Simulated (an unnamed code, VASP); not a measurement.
ScHO2: VASP beside the unnamed code

File INCAR:

```
SYSTEM = ScHO2
PREC = Accurate
ENCUT = 520
EDIFF = 1E-7
ISMEAR = -1
SIGMA = 0.05
LREAL = .FALSE.
LASPH = .TRUE.
NELM = 100
ALGO = Normal
ISIF = 2
LWAVE = .FALSE.
LCHARG = .FALSE.
GGA = PE
NBANDS = 34
```

File KPOINTS:

```
Automatic mesh
0
G
  8 7 4
  0 0 0
```

Contents of POSCAR:

```
ScHO2
1.0
    3.3559306341      0.0000000000      0.0000000000
    0.5946096500      3.7588327413      0.0000000000
    1.0299937431      0.3388052553      6.9914024610
Sc O H
2 4 2
Direct
    0.4345550000      0.8068050000      0.3063680000
    0.5888210000      0.1878450000      0.6835640000
    0.9575560000      0.8478570000      0.1633240000
    0.0586020000      0.1593440000      0.8411560000
    0.7057740000      0.7049190000      0.5722970000
    0.2844590000      0.2920350000      0.4312430000
    0.0199170000      0.0308070000      0.9756270000
    0.0285710000      0.4724810000      0.4869340000
```

The input input.yaml:

```yaml
crystal:
  lattice:
    - [3.3559306341, 0.0, 0.0]
    - [0.59460965, 3.7588327413, 0.0]
    - [1.0299937431, 0.3388052553, 6.991402461]
  atoms:
    - { symbol: Sc, position: [0.434555, 0.806805, 0.306368] }
    - { symbol: Sc, position: [0.588821, 0.187845, 0.683564] }
    - { symbol: O, position: [0.957556, 0.847857, 0.163324] }
    - { symbol: O, position: [0.058602, 0.159344, 0.841156] }
    - { symbol: O, position: [0.705774, 0.704919, 0.572297] }
    - { symbol: O, position: [0.284459, 0.292035, 0.431243] }
    - { symbol: H, position: [0.019917, 0.030807, 0.975627] }
    - { symbol: H, position: [0.028571, 0.472481, 0.486934] }
hamiltonian:
  xc: pbe
  pseudopotentials: { kind: paw }
kpoints:
  mp_grid: { grid: [8, 7, 4] }
scf:
  occupations: { method: fermi_dirac, width: 0.05 }
output:
  forces: true
  stress: true
  eigenvalues: true
  write_density: true
  write_potential: true
  elf: true
  volumetric_format: npy
```

Change from the starting cell: volume scaled by 0.96.

Alike in both runs: task single point; functional PBE; k mesh 8 × 7 × 4; occupations fermi-dirac, width 0.05 eV; no spin polarisation.

|  | VASP | unnamed code |
| --- | --- | --- |
| version | VASP 6.6.1 | unnamed code |
| potentials or method | VASP PAW PBE potentials, release 64 (Sc_sv, O, H) | unnamed-code PAW |
| plane-wave cutoff (eV) | 520 | 420 |
| valence electrons in the cell | 48 | 48 |

|  | VASP | unnamed code | unnamed code less VASP |
| --- | --- | --- | --- |
| gap on the k mesh at the Fermi level (eV) | 4.62 | 4.63 | +0.014 |
| least direct gap on the mesh (eV) | 4.66 | 4.67 | +0.014 |
| pressure (GPa) | 6.8 | 6.0 | -0.74 |
| largest component of the traceless stress (GPa) | 1.09 | 0.91 | -0.179 |
| rms of the force components (eV/Å) | 0.169 | 0.141 | -0.0276 |

Atom by atom the forces differ by 0.040 eV/Å (rms over components).

Caveats: an odd mesh through Γ misses points on the zone boundary, where band edges often lie (VASP); odd divisions of the mesh miss points on the zone boundary, where band edges often lie, so the gap on the mesh can be too wide (unnamed code); the pressure holds a Pulay correction of +0.6 GPa for the finite cutoff (unnamed code).

How long it took:

- unnamed code: 7.8 s of wall time on 4 threads of an Arm Neoverse V2, started by `dft run input.yaml --threads 4 --pin off --max-ram 10240MiB --backend cpu --events-out ev --progress --plain --runs-dir out`.

Each time is that of a single run on a host shared with other jobs, which can slow it. A time includes anything else that the run computed. The unnamed code was a development build.
